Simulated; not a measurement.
Hg:

```
Hg
1.0
     3.46181    0.00000    0.00000
    -1.73090    2.99802    0.00000
     0.00000    0.00000    5.48755
Hg
2
Direct
  0.33333 0.66667 0.25000
  0.66667 0.33333 0.75000
```

Below is the output of the program for this cell. Logs are shortened: lines on timing, memory, paths and dates and some standing lists are left out, and cuts for length are marked.

```text
Warning: RAYON_NUM_THREADS=2 ignored (pool sized by the plan → 2); use --threads N
Engine: dft, aarch64-unknown-linux-gnu
Pseudopotentials: kind: paw
Pseudopotential: Hg, paw, valence charge 20, recommended cutoff 420 eV (normal), Hg.paw
Functional definition: PBEsol
  exchange = pbesol_x
  correlation = pbesol_c
Crystal: 2 atoms, lattice volume = 56.953 Å³
Basis set: ecut = 420 eV, 1093 PW (Γ), exchange–correlation on 48×48×80 points (8 copies of the dense FFT grid, shifted against one another)
Bands: 24, of which v1, the nominal top of the filled ones, is band 20 counted from 1 (19 counted from 0)
Symmetry: 24 space group operations
Space group: P63/mmc (ITA 194), of the structure as read, at distance tolerance 3.8e-5 Å
k-points: 36 of 405
Non-local potential: Hg, projectors of the file, l = 0: 3, l = 1: 2, l = 2: 2, l = 3: 1
PAW form: soft (Blöchl's): semilocal exchange-correlation on the pseudo side does not see the compensation charge
PAW frozen core: Hg, regenerated for the run's functional, and the local potential with it (the file was generated under x = pbe(κ = 0.804, μ = 0.2195149727645171), c = pbe(β = 0.06672455060314922))
PAW one-centre angular grid: Hg, 590 points (default); XC on 64 Gauss nodes
Initial density: superposition of atomic densities (neutral atoms: chi_scale 0, normalization atom), corrected by the library's trained network
Initial wavefunctions: pseudopotential atomic-orbital guess
Functional: x = pbesol(κ = 0.804, μ = 0.12345679012345678), c = pbesol(β = 0.046)
SCF iter   1: F=—  HF=-27335.878006 eV  |F-HF|=—  |Δ(HF+E_count)|=         —  Δρ=2.76e-3  dr2=2.54e-3  ethr=1.77e-3  ⟨swp⟩=5.9  Hψ=3322  notcnv=0
preconditioner: auto → Kerker (q_TF=auto, 2.572 Å⁻¹)  [metal: Δε(μ)=0.152 eV  Ē_g=10.371 eV  σ=0.050 eV  W_gap=0.47  n_scr=22 (ndim 8)  ℏωp=24.1 eV  f_vac=0.009  D(μ)=0.37/eV (n_scr^D=0)]
SCF iter   2: F=—  HF=-27335.878366 eV  |F-HF|=—  |Δ(HF+E_count)|=   3.60e-4  Δρ=1.26e-3  dr2=3.05e-4  ethr=6.35e-6  ⟨swp⟩=2.1  Hψ=1576  notcnv=0
SCF iter   3: F=—  HF=-27335.878348 eV  |F-HF|=—  |Δ(HF+E_count)|=   1.87e-5  Δρ=3.81e-4  dr2=2.41e-5  ethr=7.62e-7  ⟨swp⟩=2.0  Hψ=1294  notcnv=0
SCF iter   4: F=—  HF=-27335.878347 eV  |F-HF|=—  |Δ(HF+E_count)|=   9.12e-7  Δρ=4.99e-5  dr2=2.09e-6  ethr=6.03e-8  ⟨swp⟩=2.1  Hψ=1151  notcnv=0
SCF iter   5: F=—  HF=-27335.878347 eV  |F-HF|=—  |Δ(HF+E_count)|=   1.38e-7  Δρ=2.42e-5  dr2=3.06e-7  ethr=5.23e-9  ⟨swp⟩=2.0  Hψ=1296  notcnv=0
SCF iter   6: F=-27335.878347 eV  HF=-27335.878347 eV  |F-HF|=8.00e-10  |Δ(HF+E_count)|=   4.35e-8  Δρ=3.81e-6  dr2=9.37e-9  ethr=2.50e-10  ⟨swp⟩=7.6  Hψ=4965  notcnv=0
[... 111 lines left out ...]
  E_nonlocal   = 152.095579
  E_hartree    = 2065.300662
  E_xc         = -438.842356
  E_vxc        = -524.627992  (∫ρ·V_xc dr)
  E_paw        = -19601.790408  (= ΣΔE_a)
  E_vpaw       = -889.089763  (= ΣTr[D̂ρ^β])
  E_aug_tail   = 0.001801  (compensation charges beyond the density's cutoff)
  E_ewald      = -5904.441690
  E_core_change = 0.657303  (= ΣΔE_core)
  E_smearing   = -0.004986  (= −TS)
  E_closure    = 0.000000  (closes the sum)
  Σ components = -27335.975845   (vs F -27335.975845, Δ=0.00e0)
--- Forces (eV/Å), atoms counted from 1 ---
  atom   1  Hg    -0.00000000     0.00000000     0.00000000
  atom   2  Hg     0.00000000    -0.00000000     0.00000000
  max |Σ_I F_I| component: 2.31e-18 eV/Å
--- Stress (GPa, compression-positive) ---
        2.003982      -0.000000       0.000000
        0.000000       2.003982       0.000000
        0.000000       0.000000       1.995545
  P = ⅓ Tr σ = 2.0012 GPa (20.012 kbar)
--- Band table (eV; the first three rows and the last of 36) ---
  k-point 0: bands = ["-99.1483", "-99.1469", "-47.5547", "-47.5214", "-47.5214", "-47.5146", "-47.5146", "-47.5115", "6.2216", "7.4311", "8.5510", "8.6703", "8.6703", "8.8148", "8.8148", "9.1158", "9.1158", "9.8249", "9.8249", "13.7831", "14.1095", "28.4170", "28.8740", "28.8740"]
  k-point 1: bands = ["-99.1482", "-99.1471", "-47.5506", "-47.5207", "-47.5207", "-47.5156", "-47.5152", "-47.5152", "6.4765", "7.4634", "8.5309", "8.6307", "8.6307", "8.7681", "8.7681", "9.2389", "9.2389", "9.7927", "9.7927", "11.4183", "16.9785", "27.4926", "28.6319", "28.9997"]
  k-point 2: bands = ["-99.1478", "-99.1474", "-47.5398", "-47.5264", "-47.5190", "-47.5190", "-47.5169", "-47.5169", "7.1034", "7.4747", "8.6140", "8.6140", "8.6314", "8.6740", "8.6740", "9.4726", "9.4726", "9.5346", "9.6771", "9.6771", "20.4166", "24.1184", "28.4799", "28.8658"]
  k-point 35: bands = ["-99.1463", "-99.1463", "-47.5505", "-47.5505", "-47.5465", "-47.5428", "-47.5230", "-47.5230", "8.0934", "8.0934", "8.3584", "8.6437", "8.8572", "8.8572", "9.1310", "9.2330", "9.8461", "9.8461", "15.4950", "15.4950", "17.5714", "17.5714", "17.9781", "19.2839"]
--- Relaxed structure (8 steps of the walk, 7 accepted, 2 SCFs on fresh bases) ---
  F+E_penalty+E_count = -27335.97584459 eV   max|allowed force component| = 3.441e-17 eV/Å   (the final SCF, on the basis selected at the relaxed cell)
  cell:  # Å, volume = 44.7258 Å³
    - [3.1456119872999646, 0.0, 0.0]
    - [-1.5728059936499823, 2.7241798914506226, 0.0]
    - [0.0, 0.0, 5.219359462951973]
  atoms:
    - { symbol: Hg, position: [0.3333333333333333, 0.6666666666666666, 0.24999999999999997] }
    - { symbol: Hg, position: [0.6666666666666665, 0.3333333333333333, 0.7500000000000001] }
```

Problem. What input gives this log?

Solution. Relaxation of cell and atoms with PBEsol, no spin polarisation. The files as run (others can give the same):

input.yaml
```yaml
crystal:
  lattice:
    - [3.4618096384, 0.0, 0.0]
    - [-1.7309048192, 2.9980150899, 0.0]
    - [0.0, 0.0, 5.48754828]
  atoms:
    - { symbol: Hg, position: [0.3333333333, 0.6666666667, 0.25] }
    - { symbol: Hg, position: [0.6666666667, 0.3333333333, 0.75] }
hamiltonian:
  xc: pbesol
  pseudopotentials: { kind: paw }
kpoints:
  mp_grid: { grid: [9, 9, 5] }
scf:
  occupations: { method: fermi_dirac, width: 0.05 }
output:
  forces: true
  stress: true
  eigenvalues: true
  write_density: true
  write_potential: true
  elf: true
  volumetric_format: npy
relax:
  f_tol: 0.01
  max_steps: 40
  cell: { stress_tol: 0.05, p_target: 2.0 }
```

Potentials or basis: built-in PAW.
The run is started by
```sh
$ dft run input.yaml --threads 2 --pin off --max-ram 5632MiB --backend cpu --events-out ev --progress --plain --runs-dir out
```

Caveat: the volume moved by over 15 %; the plane-wave basis is chosen anew once the cell has moved, so the energies of steps on either side of that aren't comparable; the PAW data sets come from PBE, with cores solved anew for the run's functional, which leaves a small shift of forces and pressure.

Cost: the PBEsol cell relaxation behind this (2 atoms in its input) took 9.1 s of wall time on 2 threads of Arm Neoverse V2, with a peak memory of 0.34 GiB. The host was shared with other jobs. The program was a development build.
